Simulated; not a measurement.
The guess for NbB₂ was made by a generator: random cell by space group and Wyckoff sites (Amm2, No. 38). Its size is a rough estimate.

Space group Amm2 (No. 38). a = 2.498 Å, b = 5.102 Å, c = 5.017 Å, α = 90.00°, β = 90.00°, γ = 90.00°
```
atom  site  symmetry       x       y       z
  Nb    2a       mm2  0.0000  0.0000  0.8067
   B    2a       mm2  0.0000  0.0000  0.1682
   B    2a       mm2  0.0000  0.0000  0.4755
```

Theory: DFT PBE, scalar-relativistic, plane waves, PAW. Cutoff 420 eV, Gaussian smearing, Γ-centred meshes. Cell and atoms relax first on a coarse mesh and then on a finer one. In between, the cell is made exact in the group found at 0.06 Å. In metals the finer mesh still leaves noise of several meV/atom or more. The steps can't lower the symmetry of their start. No spin polarisation in the relaxation; trial moments died out in a coarse test.

A guess keeps its type if space group and coordination stay and the shape of the cell changes little (axis ratios within about 15 %, angles within 6°); the volume may change.

Q: Does it keep its structure type, or change into something else?

A: It doesn't keep its type. The symmetry goes from Amm2 (No. 38) to Cmmm (No. 65). The volume per atom grows by 15.9 %, from 10.7 to 12.3 Å³. The shortest distance goes from 1.54 Å (B–B) to 1.60 Å (B–B). Counting neighbours within 15 % of an atom's shortest distance, the start has B 1/2, Nb 2 and the end B 1, Nb 6. In detail, at the end Nb is surrounded by 2 B at 2.26 Å, 4 B at 2.43 Å and 2 Nb at 2.64 Å; B has 1 B at 1.60 Å, 1 Nb at 2.26 Å and 2 Nb at 2.43 Å.

```cif
data_structure
_symmetry_space_group_name_H-M 'P 1'
_symmetry_Int_Tables_number 1
_cell_length_a 3.8255
_cell_length_b 3.8255
_cell_length_c 2.6360
_cell_angle_alpha 90.000
_cell_angle_beta 90.000
_cell_angle_gamma 106.206
_cell_volume 37.04
loop_
_atom_site_label
_atom_site_type_symbol
_atom_site_fract_x
_atom_site_fract_y
_atom_site_fract_z
_atom_site_occupancy
Nb1 Nb 0.00000 0.00000 0.00000 1
B1 B 0.63110 0.36890 0.00000 1
B2 B 0.36890 0.63110 0.00000 1
```

Formation energies are uncorrected and refer to the elements' standard structures at the same level.

Q: At what energy does it end?

A: +0.92 eV/atom. A positive value: parting into the elements would lower its energy.

The last run used a 12×12×18 mesh (in the run's order of axes) for its 3-atom cell and Gaussian smearing of 0.10 eV. Symmetry constrained the relaxation, so the result can be a saddle point. Another cell of NbB2 relaxed alike, in P6/mmm (a cell as deposited in COD), lies 1.65 eV/atom lower, so this cell isn't the stable form at this level.

In counts of neighbours, a slash parts the counts of unlike sites.

Wall times with 3 atoms in the input, where recorded: PBE single point (2 runs), 1 to 3.1 s each; PBE cell relaxation (3 runs), 13 to 33 s each. They ran on one thread of Intel Xeon 6975P-C (Granite Rapids). Launch command: `dft run input.yaml --threads 1 --pin off --max-ram 2560MiB --backend cpu --events-out ev --progress --plain --runs-dir out`. The times give a sense of scale, and aren't a controlled comparison. The hosts were shared with other jobs. The program was a development build.
